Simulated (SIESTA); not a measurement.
Crystal: Mg2Ge.

```
CELL_PARAMETERS angstrom
0.00000 3.18900 3.18900
3.18900 0.00000 3.18900
3.18900 3.18900 0.00000
ATOMIC_POSITIONS crystal
Ge 0.00000 0.00000 0.00000
Mg 0.75000 0.75000 0.75000
Mg 0.25000 0.25000 0.25000
```

Base run:

```yaml
Program: SIESTA 5.4.2
Functional: PBE
Potentials_or_basis: PseudoDojo 0.4 standard (PBE files)
Basis: TZP (energy shift 0.003 Ry; two zetas on semicore shells)
Grid_cutoff: 800 Ry
Energy_shift: 0.003 Ry
k_mesh: 7 × 7 × 7
Occupations: fermi-dirac, width 0.05 eV
Spin: no spin polarisation
```

Its results: band gap on the k mesh 0.28 eV, indirect (least direct gap 0.95 eV); pressure 2.0 GPa.

Q: The run is repeated on the same cell with these changes: basis from TZP (energy shift 0.003 Ry; two zetas on semicore shells) to SZP (energy shift 0.003 Ry). What comes out?

A: Band gap on the k mesh 0.20 eV, indirect (least direct gap 1.21 eV); pressure 3.5 GPa.

Caveats: the mesh misses the band edges, which the band path finds closer together; the basis of atomic orbitals isn't converged, which shifts pressures, moduli and gaps.

Run times: of two timed runs behind this (PBE band structure; inputs of 3 atoms), the shorter took 25 s of wall time and the longer 45 s, on one thread of Arm Neoverse V2. Launch command: `siesta < Mg2Ge.fdf > Mg2Ge.out 2>&1`. The hosts were shared, so the times are rough.
